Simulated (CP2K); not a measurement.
Crystal: CuO.

```xyz
6
Lattice="4.1609 0.0000 0.0000 0.0000 4.1609 0.0000 0.0000 0.0000 3.8876" Properties=species:S:1:pos:R:3 pbc="T T T"
Cu    2.0805    0.0000    1.9438
Cu    0.0000    2.0805    1.9438
Cu    0.0000    0.0000    0.0000
O     0.0000    0.0000    1.9438
O     2.0805    0.0000    0.0000
O     0.0000    2.0805    0.0000
```

Measurements of this composition are mostly on another form, of space group No. 15.

Base run:

```yaml
Program: CP2K 2026.2
Functional: PBE
Potentials_or_basis: GTH_POTENTIALS Cu GTH-BLYP-q11, O GTH-BLYP-q6; DZVP-MOLOPT-SR-GTH basis
Density_cutoff: 8163 eV
k_mesh: 7 × 7 × 7
Occupations: fermi-dirac, width 0.05 eV
Spin: no spin polarisation
```

Its results: band gap on the k mesh none (metal or under the smearing width); pressure 3.1 GPa.

**Question.** The run is repeated on the same cell with these changes: potentials or basis from GTH_POTENTIALS Cu GTH-BLYP-q11, O GTH-BLYP-q6; DZVP-MOLOPT-SR-GTH basis to POTENTIAL_UZH Cu GTH-SCAN-q11, O GTH-SCAN-q6; DZVP-MOLOPT-SR-GTH basis; potentials from Cu GTH-BLYP-q11 of GTH_POTENTIALS, O GTH-BLYP-q6 of GTH_POTENTIALS to Cu GTH-SCAN-q11 of POTENTIAL_UZH, O GTH-SCAN-q6 of POTENTIAL_UZH. What comes out?

**Answer.** Band gap on the k mesh none (metal or under the smearing width); pressure 5.1 GPa.

Caveats: the potentials were made for another functional, which shifts forces and pressure; the basis of atomic orbitals isn't converged, which shifts pressures, moduli and gaps; an odd number of electrons without spin polarisation forces a metal; a magnetic or distorted state may lie lower; the run has no spin polarisation; semilocal functionals often make such compounds metallic where correlation or magnetic order opens a gap, which also shifts bond lengths.

Time and hardware: of two timed runs behind this (PBE band structure; inputs of 6 atoms), the shorter needed 67 s of wall time and the longer 69 s, on 2 MPI ranks of Arm Neoverse V2. Launch command: `OMP_NUM_THREADS=1 mpirun -n 2 cp2k.psmp -i cuo_bands.inp -o cuo_bands.out`. The hosts were shared, so the times are rough.
